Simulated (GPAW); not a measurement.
**PtS in GPAW: the effect of functional**

Crystal: PtS.

```
CELL_PARAMETERS angstrom
3.49446 0.00000 0.00000
0.00000 3.49446 0.00000
0.00000 0.00000 6.11629
ATOMIC_POSITIONS crystal
Pt 0.00000 0.50000 0.00000
Pt 0.50000 0.00000 0.50000
S 0.00000 0.00000 0.25000
S 0.00000 0.00000 0.75000
```

The cell comes from a database or a generator and needn't be the stable form of this composition.

Alike in all runs:

| Quantity | Value |
| --- | --- |
| Program | GPAW 26.7.0 |
| Task | dielectric tensor |
| Cutoff | 500 eV |
| Basis | pw |
| k mesh | 6 × 6 × 3 |
| Occupations | fermi-dirac, width 0.001 eV |
| Spin | no spin polarisation |

```csv
functional,potentials or basis,gap on the mesh (eV),dielectric constant (mean)
PBEsol,PAW data sets generated in the run's folder for this functional,?,?
PBE,GPAW PAW data sets (gpaw-data 1.2.1),0.38,13.85
LDA,the program's PAW data sets (release 1.2.1) made for this functional,0.30,15.06
AM05,PAW data sets generated in the run's folder for this functional,0.34,14.24
RPBE,the program's PAW data sets (release 1.2.1) made for this functional,0.41,13.30
```

Problem. What does the run with functional PBEsol give?

Solution. gap on the mesh 0.34 eV; dielectric constant 14.69 mean.

Caveats: the gap is small at this level, which inflates the dielectric constant; the long-wavelength limit can be off by several per cent where d states take part; spin-orbit coupling is left out, which moves the levels of the heavy elements; an odd mesh through Γ misses points on the zone boundary, where band edges often lie.

Run times: 5 timed runs behind this (inputs of 4 atoms) took 3.8 to 4.5 min of wall time each (median 3.9 min), on one thread of Intel Xeon at 2.5 GHz (Skylake/Cascade Lake). The hosts were shared, so the times are rough.
